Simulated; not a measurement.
# BaSi₂: frozen-core PAW against all-electron methods

```yaml
crystal:
  lattice:
    - [4.03346, 0.00000, 0.00000]
    - [-2.01673, 3.49308, 0.00000]
    - [0.00000, 0.00000, 5.31217]
  atoms:
    - { symbol: Ba, position: [0.00000, 0.00000, 0.00000] }
    - { symbol: Si, position: [0.33333, 0.66667, 0.43200] }
    - { symbol: Si, position: [0.66667, 0.33333, 0.56800] }
```

Atoms are numbered in the order listed.

The cell comes from COD entry 1527353, which wasn't checked; take it as a given geometry. The listed cell was then made from it by scaling, straining or moving an atom.

Spin–orbit coupling is left out, though it moves levels of the heavy atoms by tenths of an eV or more.

All numbers are computed: DFT, LDA, PAW with the program's default frozen-core files, scalar-relativistic; DFT, LDA, all-electron PAW with datasets made for the crystal, scalar-relativistic; DFT, LDA, all-electron LAPW, scalar-relativistic.

For PAW: a Γ-centred 12×12×8 k mesh, Fermi–Dirac smearing of 0.08 eV, cutoff 420 eV, no spin polarisation; the PAW files were made with PBE, and the program remakes their frozen cores for this functional. The crystal-made all-electron datasets (AE datasets) take a cutoff of 220 eV at this cell. LAPW targets a basis error of 1 meV/atom. The runs share mesh, smearing and spin set-up. Plane-wave (PAW) pressures include the program's estimate of the Pulay term.

Stress and pressure are positive in compression.

The change that made this cell: volume scaled by 0.99.

No spin–orbit coupling: at heavy atoms the gradients can be off by tens of per cent for that reason.

In a metal, gradients converge slowly with the k mesh: the values move by tens of per cent from one mesh to another, at times in sign, so only the comparison on one mesh counts.

| quantity | PAW | AE datasets | LAPW |
| --- | --- | --- | --- |
| pressure (GPa) | -2.11 | -2.12 | -2.11 |
| stress xx (GPa) | -1.95 | -1.96 | -1.95 |
| stress zz (GPa) | -2.42 | -2.43 | -2.42 |
| force on Si2, z (eV/Å) | 0.149 | 0.147 | 0.148 |
| largest principal field gradient Vzz at Si2 (10²¹ V/m²) | -2.10 | -2.17 | – |

PAW's pressure differs from the LAPW value by about 0.01 GPa or less.

Run times: 3 timed runs behind this (inputs of 3 atoms) needed 10 to 52 s of wall time each, on one thread of Arm Neoverse V1. Launch command: `dft run input.yaml --threads 1 --pin off --max-ram 4096MiB --backend cpu --events-out ev --progress --plain --runs-dir out`. The hosts were shared, and the program was a development build.
